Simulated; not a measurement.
SnS (Cmcm)

All numbers below come from DFT PBE+D3(BJ), scalar-relativistic, plane waves, PAW.

Cutoff 420 eV; k points 10×10×10 on the computed 4-atom cell (Γ-centred); Gaussian smearing, width 0.02 eV; no spin polarisation.

The structure is relaxed at this level of theory with its symmetry kept. This form isn't the usual stable structure of the compound, though it has been observed.

Space group Cmcm (No. 63). a = 4.055 Å, b = 11.345 Å, c = 4.061 Å, α = 90.00°, β = 90.00°, γ = 90.00°
```tsv
atom	site	symmetry	x	y	z
Sn	4c	m2m	0.5000	0.6232	0.2500
S	4c	m2m	0.5000	0.8522	0.2500
```

| Quantity | Value |
| --- | --- |
| Space group | Cmcm (No. 63) |
| Volume per atom | 23.35 Å³ |
| Kohn–Sham band gap | 0.17 eV |
| Löwdin character of the top 1 eV of the valence band | S 3p 58 %, Sn 5s 25 %, Sn 5p 13 % |
| Löwdin character of the lowest 1 eV of the conduction band | Sn 5p 65 %, S 3p 12 %, S 3s 10 %, Sn 5s 9 % |
| Bader charges (e) | Sn (2 in the cell) 0.99, S (2 in the cell) -0.99 |

A run of the PBE+D3(BJ) single point behind this (4 atoms in its input) needed 2.1 min of wall time on one thread of Arm Neoverse V1, with a peak memory of 0.99 GiB. The host was shared, and the program was a development build.
